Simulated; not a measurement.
Zn$_{3}$In (I4/mmm)

These are results of DFT r2SCAN, scalar-relativistic, plane waves, PAW, not measurements.

Settings: cutoff 500 eV, Γ-centred mesh 14×14×14 on the computed 4-atom cell, Gaussian smearing of 0.10 eV; no spin polarisation.

The structure is relaxed at this level of theory with its symmetry kept. Whether it is the stable form of this composition wasn't checked.

```
Zn In
1.0
    -2.04307    2.04307    4.10599
     2.04307   -2.04307    4.10599
     2.04307    2.04307   -4.10599
Zn In
3 1
Direct
  0.75000 0.25000 0.50000
  0.25000 0.75000 0.50000
  0.50000 0.50000 0.00000
  0.00000 0.00000 0.00000
```

```
Space group                                                       : I4/mmm (No. 139)
Volume per atom                                                   : 17.14 Å³
Formation energy from the elements' standard states (uncorrected) : +0.114 eV/atom
Generalised Kohn–Sham band gap                                    : none (metal)
Density of states at the Fermi level                              : 1.16 states/eV per cell
Bader charges (e)                                                 : Zn (2 in the cell) -0.02, Zn (1 in the cell) -0.03, In (1 in the cell) 0.07
```

Timing: 3 timed runs behind this needed 21 s to 4.3 min of wall time each, on one thread (processor not recorded). For example: r2SCAN single point, 4.3 min. Launch command of the longest: `dft run input.yaml --threads 1 --pin off --max-ram 2560MiB --backend cpu --events-out ev --progress --plain --runs-dir out`. The program was a development build.
